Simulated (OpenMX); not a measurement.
# TiSe2 (P-3m1) in OpenMX: equation of state

Aim: energy against volume of TiSe2 in PBE, for its equilibrium volume and stiffness.

The COD entry that gives the cell may itself be a prediction, so a difference from it is no test against experiment.

All numbers are computed with OpenMX 3.8.5; they aren't measurements. Logs are shortened: lines on timing, memory, paths and dates and some standing lists are left out, and cuts for length are marked.

### 1 The structure

It takes space group P-3m1 (No. 164, trigonal). Conventional cell: a = 3.536 Å, b = 3.536 Å, c = 6.004 Å, α = 90.00°, β = 90.00°, γ = 120.00°. Around Se (site symmetry 3m) lie 3 Ti at 2.55 Å. Around Ti (site symmetry -3m) lie 6 Se at 2.55 Å.

### 2 Single point, PBE, 21.24 Å³/atom (volume scaled by 0.98)

Contents of TiSe2.dat:

```
System.CurrrentDirectory             ./
System.Name                          TiSe2
DATA.PATH                            ./DFT_DATA13
level.of.stdout                      1
level.of.fileout                     0
Species.Number                       2
<Definition.of.Atomic.Species
  Se  Se7.0-s3p2d2           Se_PBE13
  Ti  Ti7.0-s3p2d2           Ti_PBE13
Definition.of.Atomic.Species>

Atoms.Number                         3
Atoms.SpeciesAndCoordinates.Unit     FRAC
<Atoms.SpeciesAndCoordinates
    1  Se    0.6666666667    0.3333333333    0.7448000000   3.000  3.000
    2  Se    0.3333333333    0.6666666667    0.2552000000   3.000  3.000
    3  Ti    0.0000000000    0.0000000000    0.0000000000   6.000  6.000
Atoms.SpeciesAndCoordinates>

Atoms.UnitVectors.Unit               Ang
<Atoms.UnitVectors
     3.5122677413    0.0000000000    0.0000000000
    -1.7561338707    3.0417130889    0.0000000000
     0.0000000000    0.0000000000    5.9637034838
Atoms.UnitVectors>

scf.XcType                           GGA-PBE
scf.SpinPolarization                 off
scf.ElectronicTemperature            580.226
scf.maxIter                          100
scf.EigenvalueSolver                 band
scf.Kgrid                            9 9 5
scf.Mixing.Type                      rmm-diisk
scf.Init.Mixing.Weight               0.05
scf.Min.Mixing.Weight                0.001
scf.Max.Mixing.Weight                0.3
scf.Mixing.History                   25
scf.Mixing.StartPulay                8
scf.criterion                        1.0e-8
MD.Type                              nomd
scf.Ngrid                            36 36 72
scf.energycutoff                     400.0
```

Potentials or basis: OpenMX 2013 PBE set, Se7.0-s3p2d2, Ti7.0-s3p2d2, fixed grid of 36 × 36 × 72 points.

On the command line:

```sh
openmx TiSe2.dat -nt 1 > TiSe2.std
```

TiSe2.out:

```text
Required cutoff energy (Ryd) for 3D-grids = 392.3756
      Used cutoff energy (Ryd) for 3D-grids = 387.1423, 387.1423, 402.8422
  Num. of grids of a-, b-, and c-axes = 36, 36, 72

  Num.Grid1.    36
  Num.Grid2.    36
  Num.Grid3.    72

  Cell_Volume =    429.950453100759 (Bohr^3)
  GridVol     =      0.004607665178 (Bohr^3)
  Cell vectors (bohr) of the grid cell (gtv)
    gtv_a =  0.184367323044,  0.000000000000,  0.000000000000
    gtv_b = -0.092183661525,  0.159666785386,  0.000000000000
    gtv_c =  0.000000000000,  0.000000000000,  0.156524520299
    |gtv_a| =  0.184367323044
    |gtv_b| =  0.184367323047
    |gtv_c| =  0.156524520299

***********************************************************

***********************************************************
                  SCF history at MD= 1
***********************************************************

   SCF=   1  NormRD=  1.000000000000  Uele= -19.470838563820
   SCF=   2  NormRD=  1.159679641522  Uele= -19.572965303121
   SCF=   3  NormRD=  1.077390537696  Uele= -19.594939788221
   SCF=   4  NormRD=  0.615810516268  Uele= -19.740207588692
   SCF=   5  NormRD=  0.453549443076  Uele= -19.765872396857
   SCF=   6  NormRD=  0.317669214061  Uele= -19.745106025844
   SCF=   7  NormRD=  0.224003468456  Uele= -19.749590611146
   SCF=   8  NormRD=  0.159720717073  Uele= -19.736842345651
   SCF=   9  NormRD=  0.273689976001  Uele= -19.788837086502
   SCF=  10  NormRD=  0.014208836928  Uele= -19.729179471639
   SCF=  11  NormRD=  0.004746917713  Uele= -19.723521431126
   SCF=  12  NormRD=  0.000481641624  Uele= -19.723883899297
   SCF=  13  NormRD=  0.000016140499  Uele= -19.723921336340
   SCF=  14  NormRD=  0.000001423360  Uele= -19.723923311818
   SCF=  15  NormRD=  0.000000412953  Uele= -19.723922832602
   SCF=  16  NormRD=  0.000000048645  Uele= -19.723923029115
   SCF=  17  NormRD=  0.000000012118  Uele= -19.723923037784

***********************************************************
        Total energy (Hartree) at MD = 1
***********************************************************

  Uele.        -19.723923037784

  Ukin.         30.155611406205
  UH0.        -849.377210803353
  UH1.           0.009828728145
  Una.         -44.199169217174
  Unl.          10.049180522562
  Uxc0.         -7.080754731551
  Uxc1.         -7.080754731551
  Ucore.       788.114925710700
  Uhub.          0.000000000000
  Ucs.           0.000000000000
  Uzs.           0.000000000000
  Uzo.           0.000000000000
  Uef.           0.000000000000
  UvdW           0.000000000000
  Utot.        -79.408343116018

  Note:
[... 19 lines left out ...]
  (see also PRB 72, 045121(2005) for the energy contributions)

  Chemical potential (Hartree)      -0.206002846408

***********************************************************
           Eigenvalues (Hartree) of SCF KS-eq.
***********************************************************

   Chemical Potential (Hatree) =  -0.20600284640765
   Number of States            =  23.99999999999995
   Eigenvalues
              Up-spin           Down-spin

   kloop=0
   k1=  -0.44444 k2=  -0.44445 k3=  -0.40000

    1   -2.32349839291394  -2.32349839291394
    2   -1.45339975342825  -1.45339975342825
    3   -1.45127425000243  -1.45127425000243
    4   -1.45002116302930  -1.45002116302930
    5   -0.66254699320925  -0.66254699320925
    6   -0.65332765298613  -0.65332765298613
[... 11 lines left out ...]
   18    0.01037064787726   0.01037064787726
[... 9 lines left out ...]
    4   -1.45000403570030  -1.45000403570030
    5   -0.66105005686816  -0.66105005686816
    6   -0.65527289491156  -0.65527289491156
[... 11 lines left out ...]
   18    0.03002507745096   0.03002507745096
   19    0.07252198234174   0.07252198234174
   [... 38 higher levels ...]

   [... 200 further k-points ...]

   kloop=202
   k1=   0.00000 k2=  -0.00000 k3=   0.00000

    1   -2.32380650800602  -2.32380650800602
    2   -1.45096688516619  -1.45096688516619
    3   -1.45046473010862  -1.45046473010862
    4   -1.45042566309374  -1.45042566309374
    5   -0.72123193863789  -0.72123193863789
    6   -0.66614348605238  -0.66614348605238
[... 11 lines left out ...]
   18    0.02538390960127   0.02538390960127
   19    0.03852705519057   0.03852705519057
   [... 38 higher levels ...]

***********************************************************
                   Mulliken populations
***********************************************************

  Total spin moment (muB)   0.000000000

                    Up spin      Down spin     Sum           Diff
      1   Se      3.135929710  3.135929710   6.271859420   0.000000000
      2   Se      3.135929710  3.135929710   6.271859421   0.000000000
      3   Ti      5.728140579  5.728140579  11.456281159   0.000000000

 Sum of MulP: up   =    12.00000 down          =    12.00000
              total=    24.00000 ideal(neutral)=    24.00000

  Decomposed Mulliken populations

    1   Se          Up spin      Down spin     Sum           Diff
            multiple
  s           0    0.962726937  0.962726937   1.925453875   0.000000000
   sum over m      0.962726937  0.962726937   1.925453875   0.000000000
  s           1    0.007887947  0.007887947   0.015775895   0.000000000
   sum over m      0.007887947  0.007887947   0.015775895   0.000000000
  s           2    0.000935658  0.000935658   0.001871315   0.000000000
   sum over m      0.000935658  0.000935658   0.001871315   0.000000000
   sum over m+mul  0.971550543  0.971550543   1.943101085   0.000000000
  px          0    0.682941460  0.682941460   1.365882920   0.000000000
  py          0    0.683009328  0.683009328   1.366018656   0.000000000
  pz          0    0.706827008  0.706827008   1.413654016   0.000000000
   sum over m      2.072777796  2.072777796   4.145555592   0.000000000
  px          1    0.007856341  0.007856341   0.015712682   0.000000000
  py          1    0.007825973  0.007825973   0.015651945   0.000000000
  pz          1    0.005439682  0.005439682   0.010879364   0.000000000
   sum over m      0.021121995  0.021121995   0.042243991   0.000000000
   sum over m+mul  2.093899791  2.093899791   4.187799583   0.000000000
  d3z^2-r^2   0    0.017597748  0.017597748   0.035195496   0.000000000
  dx^2-y^2    0    0.013243379  0.013243379   0.026486758   0.000000000
  dxy         0    0.013261948  0.013261948   0.026523896   0.000000000
[... 58 lines left out ...]
  pz          1    0.094227068  0.094227068   0.188454135   0.000000000
   sum over m      0.272245500  0.272245500   0.544490999   0.000000000
   sum over m+mul  3.242259191  3.242259191   6.484518381   0.000000000
  d3z^2-r^2   0    0.191650422  0.191650422   0.383300844   0.000000000
  dx^2-y^2    0    0.250173472  0.250173472   0.500346943   0.000000000
  dxy         0    0.251179595  0.251179595   0.502359190   0.000000000
  dxz         0    0.335569406  0.335569406   0.671138811   0.000000000
  dyz         0    0.335430061  0.335430061   0.670860122   0.000000000
   sum over m      1.364002955  1.364002955   2.728005910   0.000000000
  d3z^2-r^2   1   -0.008710888 -0.008710888  -0.017421777   0.000000000
  dx^2-y^2    1   -0.009249470 -0.009249470  -0.018498940   0.000000000
  dxy         1   -0.009193823 -0.009193823  -0.018387647   0.000000000
  dxz         1   -0.002339083 -0.002339083  -0.004678166   0.000000000
  dyz         1   -0.002344410 -0.002344410  -0.004688819   0.000000000
   sum over m     -0.031837675 -0.031837675  -0.063675349   0.000000000
   sum over m+mul  1.332165280  1.332165280   2.664330561   0.000000000

***********************************************************
       xyz-coordinates (Ang) and forces (Hartree/Bohr)
***********************************************************

<coordinates.forces
  3
    1    Se     1.75613   1.01390   4.44177  -0.000060814504 -0.000005087261 -0.009141471672
    2    Se    -0.00000   2.02781   1.52194   0.000060814576  0.000005087261  0.009141471674
    3    Ti     0.00000   0.00000   0.00000  -0.000000000072  0.000000000000 -0.000000000017
coordinates.forces>

***********************************************************
       Fractional coordinates of the final structure
***********************************************************

     1     Se     0.66666666670000   0.33333333330000   0.74480000000000
     2     Se     0.33333333330000   0.66666666670000   0.25520000000000
     3     Ti     0.00000000000000   0.00000000000000   0.00000000000000
```

Wall time 97 s (1 thread of Arm Neoverse V2, shared host); peak memory 0.81 GiB.

What came out:

- Free energy: -2160.8174 eV
- Largest force: 0.470 eV/Å
- Band gap on the k mesh: none (metal or under the smearing width)
- Mulliken charges: Se -0.27; Ti +0.54 e

Caveat: Mulliken charges move with the basis; this functional lacks dispersion, which binds the layers, so the pressure and a relaxed spacing across them are unreliable; the basis of atomic orbitals isn't converged, which shifts pressures, moduli and gaps.

### 3 Single point, PBE, 22.10 Å³/atom (volume scaled by 1.02)

TiSe2.dat: that of step 2 with these lines changed.

```diff
@@ -21,5 +21,5 @@
 <Atoms.UnitVectors
-     3.5122677413    0.0000000000    0.0000000000
-    -1.7561338707    3.0417130889    0.0000000000
-     0.0000000000    0.0000000000    5.9637034838
+     3.5594179010    0.0000000000    0.0000000000
+    -1.7797089505    3.0825463250    0.0000000000
+     0.0000000000    0.0000000000    6.0437627482
 Atoms.UnitVectors>
```

Potentials or basis: OpenMX 2013 PBE set, Se7.0-s3p2d2, Ti7.0-s3p2d2, fixed grid of 36 × 36 × 72 points.

On the command line:

```sh
openmx TiSe2.dat -nt 1 > TiSe2.std
```

It took 94 s on 1 thread of Arm Neoverse V2, shared host; peak memory 0.8 GiB.

It converged, with:

```
Free energy            : -2160.8320 eV
Largest force          : 0.053 eV/Å
Band gap on the k mesh : none (metal or under the smearing width)
Mulliken charges       : Se -0.27; Ti +0.53 e
```

Caveat: Mulliken charges move with the basis; this functional lacks dispersion, which binds the layers, so the pressure and a relaxed spacing across them are unreliable; the basis of atomic orbitals isn't converged, which shifts pressures, moduli and gaps.

### 4 Single point, PBE, 20.80 Å³/atom (volume scaled by 0.96)

TiSe2.dat: that of step 3 with these lines changed.

```diff
@@ -21,5 +21,5 @@
 <Atoms.UnitVectors
-     3.5594179010    0.0000000000    0.0000000000
-    -1.7797089505    3.0825463250    0.0000000000
-     0.0000000000    0.0000000000    6.0437627482
+     3.4882103579    0.0000000000    0.0000000000
+    -1.7441051790    3.0208787837    0.0000000000
+     0.0000000000    0.0000000000    5.9228549177
 Atoms.UnitVectors>
```

On the command line:

```sh
openmx TiSe2.dat -nt 1 > TiSe2.std
```

It took 1.7 min on 1 thread of Arm Neoverse V2, shared host; peak memory 0.83 GiB.

It converged, with:

- Free energy: -2160.7882 eV
- Largest force: 0.702 eV/Å
- Band gap on the k mesh: none (metal or under the smearing width)
- Mulliken charges: Se -0.27; Ti +0.55 e

Caveat: Mulliken charges move with the basis; this functional lacks dispersion, which binds the layers, so the pressure and a relaxed spacing across them are unreliable; the basis of atomic orbitals isn't converged, which shifts pressures, moduli and gaps.

### 5 Single point, PBE, 22.54 Å³/atom (volume scaled by 1.04)

TiSe2.dat: that of step 4 with these lines changed.

```diff
@@ -21,5 +21,5 @@
 <Atoms.UnitVectors
-     3.4882103579    0.0000000000    0.0000000000
-    -1.7441051790    3.0208787837    0.0000000000
-     0.0000000000    0.0000000000    5.9228549177
+     3.5825316519    0.0000000000    0.0000000000
+    -1.7912658260    3.1025634204    0.0000000000
+     0.0000000000    0.0000000000    6.0830090605
 Atoms.UnitVectors>
```

On the command line:

```sh
openmx TiSe2.dat -nt 1 > TiSe2.std
```

Run time: 93 s. Hardware: 1 thread of Arm Neoverse V2, shared host; peak memory 0.79 GiB.

Results (log left out):

| Property | Result |
| --- | --- |
| Free energy | -2160.8205 eV |
| Largest force | 0.135 eV/Å |
| Band gap on the k mesh | none (metal or under the smearing width) |
| Mulliken charges | Se -0.26; Ti +0.53 e |

Caveat: Mulliken charges move with the basis; this functional lacks dispersion, which binds the layers, so the pressure and a relaxed spacing across them are unreliable; the basis of atomic orbitals isn't converged, which shifts pressures, moduli and gaps.

### 6 Single point, PBE, 20.37 Å³/atom (volume scaled by 0.94)

TiSe2.dat: that of step 5 with these lines changed.

```diff
@@ -21,5 +21,5 @@
 <Atoms.UnitVectors
-     3.5825316519    0.0000000000    0.0000000000
-    -1.7912658260    3.1025634204    0.0000000000
-     0.0000000000    0.0000000000    6.0830090605
+     3.4638164804    0.0000000000    0.0000000000
+    -1.7319082402    2.9997530661    0.0000000000
+     0.0000000000    0.0000000000    5.8814349967
 Atoms.UnitVectors>
```

Potentials or basis: OpenMX 2013 PBE set, Se7.0-s3p2d2, Ti7.0-s3p2d2, fixed grid of 36 × 36 × 72 points.

On the command line:

```sh
openmx TiSe2.dat -nt 1 > TiSe2.std
```

Run time: 1.8 min. Hardware: 1 thread of Arm Neoverse V2, shared host; peak memory 0.85 GiB.

It converged, with:

```yaml
Free_energy: -2160.7424 eV
Largest_force: 0.949 eV/Å
Band_gap_on_the_k_mesh: none (metal or under the smearing width)
Mulliken_charges: Se -0.28; Ti +0.55 e
```

Caveat: Mulliken charges move with the basis; this functional lacks dispersion, which binds the layers, so the pressure and a relaxed spacing across them are unreliable; the basis of atomic orbitals isn't converged, which shifts pressures, moduli and gaps.

### 7 Single point, PBE, 22.97 Å³/atom (volume scaled by 1.06)

TiSe2.dat: that of step 6 with these lines changed.

```diff
@@ -21,5 +21,5 @@
 <Atoms.UnitVectors
-     3.4638164804    0.0000000000    0.0000000000
-    -1.7319082402    2.9997530661    0.0000000000
-     0.0000000000    0.0000000000    5.8814349967
+     3.6053509401    0.0000000000    0.0000000000
+    -1.8026754700    3.1223255037    0.0000000000
+     0.0000000000    0.0000000000    6.1217553858
 Atoms.UnitVectors>
```

On the command line:

```sh
openmx TiSe2.dat -nt 1 > TiSe2.std
```

Wall time 92 s (1 thread of Arm Neoverse V2, shared host); peak memory 0.78 GiB.

The run converged. Its results:

```
Free energy            : -2160.7981 eV
Largest force          : 0.311 eV/Å
Band gap on the k mesh : none (metal or under the smearing width)
Mulliken charges       : Se -0.26; Ti +0.52 e
```

Caveat: Mulliken charges move with the basis; this functional lacks dispersion, which binds the layers, so the pressure and a relaxed spacing across them are unreliable; the basis of atomic orbitals isn't converged, which shifts pressures, moduli and gaps.

### 8 Equation of state, PBE

No new run: the results of the series are fitted here.

The run converged. Its results:

```
Equilibrium volume                        : 21.91 Å³/atom
Bulk modulus at fixed shape and positions : 79 GPa
Pressure derivative of the bulk modulus   : 4.4
```

Energy against volume, from the lowest point:
```csv
volume (Å³/atom),energy (meV/atom)
20.371,29.87
20.804,14.60
21.237,4.90
21.671,0.19
22.104,0.00
22.538,3.85
22.971,11.31
```

Caveat: volumes in these bases differ from converged ones by about 1 %, for some elements by several; the cell was scaled at fixed shape and fractional positions, which overstates the stiffness of a crystal with free parameters, most of all of layers and chains; this functional lacks dispersion, which binds the layers, so the pressure and a relaxed spacing across them are unreliable; the basis of atomic orbitals isn't converged, which shifts pressures, moduli and gaps.
